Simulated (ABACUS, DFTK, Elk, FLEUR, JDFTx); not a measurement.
## Fitting the PBEsol energy curve of BN

Symmetry: F-43m, No. 216, cubic system. The conventional cell has a = 3.626 Å, b = 3.626 Å, c = 3.626 Å, α = 90.00°, β = 90.00°, γ = 90.00°. Around N (site symmetry -43m) lie 4 B at 1.57 Å. B (site symmetry -43m) has 4 N at 1.57 Å as nearest neighbours.

The cell is a database's computed one, not the measured one.

The cell was scaled at fixed shape and fractions and run with JDFTx, PseudoDojo-SR-PBEsol-0.4.1-standard with smoothed tails, cutoff 1143 eV; PBEsol, k mesh 13 × 13 × 13 on the cell of 2 atoms, fermi-dirac occupations of 0.05 eV, no spin polarisation, no spin-orbit coupling. Energies are those that the program minimises, any entropy of the smearing included.

```csv
V (Å³/atom),energy over the lowest row (meV/atom)
5.6017,15.56
5.7209,4.51
5.8401,0.00
5.9593,?
6.0785,8.33
6.1977,20.13
6.3168,36.43
```

Fit the third-order Birch-Murnaghan form, give V0, B0 and B′, and predict the energy left open.

With y = (V0/V)^(2/3), E = E0 + (9 V0 B0/16) [(y - 1)³ B′ + (y - 1)² (6 - 4y)]. Least squares through the rows shown give V0 = 5.8692 Å³/atom, E0 = -0.17 meV, B0 = 385.0 GPa (1 eV/Å³ = 160.218 GPa) and B′ = 3.63, with a largest miss of 0.01 meV. At V = 5.9593 the form with these constants gives 1.45 meV; the run gave 1.45 meV an atom. Other set-ups at this level, from all their volumes (Å³/atom, GPa): ABACUS, PseudoDojo NC SR 0.4.1 PBEsol standard, plane waves: V0 5.869, B0 385.1; DFTK, PseudoDojo SR PBEsol 0.4.1 standard (PBEsol): V0 5.869, B0 385.1; Elk, all-electron APW+lo, large basis: V0 5.862, B0 386; FLEUR, all-electron, FLAPW: V0 5.861, B0 385.8. Measured volume: 5.905 Å³/atom at 300 K (a printed reference work), so the fit lies -0.6 % from it. The runs are for a static lattice.

Wall-clock times with 2 atoms in the input, where recorded: PBEsol single point in Elk, 46 min on 4 threads of Intel Xeon at 2.5 GHz (Skylake/Cascade Lake). Each time covers all that its run computed. The hosts were shared with other jobs, which can slow a run.
